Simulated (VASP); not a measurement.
**TbGa3 under changes of volume**

One of the cells (20.063 Å³/atom); the others are scaled copies at fixed shape and fractional positions:

```
CELL_PARAMETERS angstrom
4.31338 0.00000 0.00000
0.00000 4.31338 0.00000
0.00000 0.00000 4.31338
ATOMIC_POSITIONS crystal
Tb 0.00000 0.00000 0.00000
Ga 0.50000 0.50000 0.00000
Ga 0.50000 0.00000 0.50000
Ga 0.00000 0.50000 0.50000
```

```yaml
Program: VASP 6.6.1
Functional: PBE
Potentials_or_basis: VASP PAW PBE potentials, release 64 (Tb, Ga_d)
Cutoff: 520 eV
k_mesh: 6 × 6 × 6
Occupations: fermi-dirac, width 0.05 eV
Spin: collinear spin, ferromagnetic start
Starting_moments: "[6.0, 0.0, 0.0, 0.0] μB"
```

```csv
volume (Å³/atom),energy over the lowest point (meV/atom),pressure (GPa),moment (μB per cell)
18.489,?,?,?
18.883,0.00,2.6,5.87
19.276,23.69,0.9,5.89
20.063,26.06,-1.6,5.87
20.456,31.54,-2.6,5.86
20.850,39.44,-3.5,5.85
```

Question: What does the run at 18.489 Å³/atom give?

Answer: Energy over the lowest point 35.01 meV/atom; pressure 4.0 GPa; moment 5.87 μB per cell.

The energies don't lie on one smooth curve, so no fit is given. The run at 18.883 Å³/atom lies farthest off, from a change of basis, grid or state.

Energies are extrapolated to zero smearing.

Caveats: the magnetic or orbital state may not be the lowest; without U or exact exchange the f levels are misplaced, which can close gaps and shift moments and volumes.

Cost: 6 timed runs behind this (PBE equation of state; inputs of 4 atoms) took 4.8 to 7.1 min of wall time each (median 6.2 min), on one MPI rank of Intel Xeon Platinum 8375C (Ice Lake). Launch command: `mpirun -np 1 vasp_std > vasp.out`. The hosts were shared with other jobs.
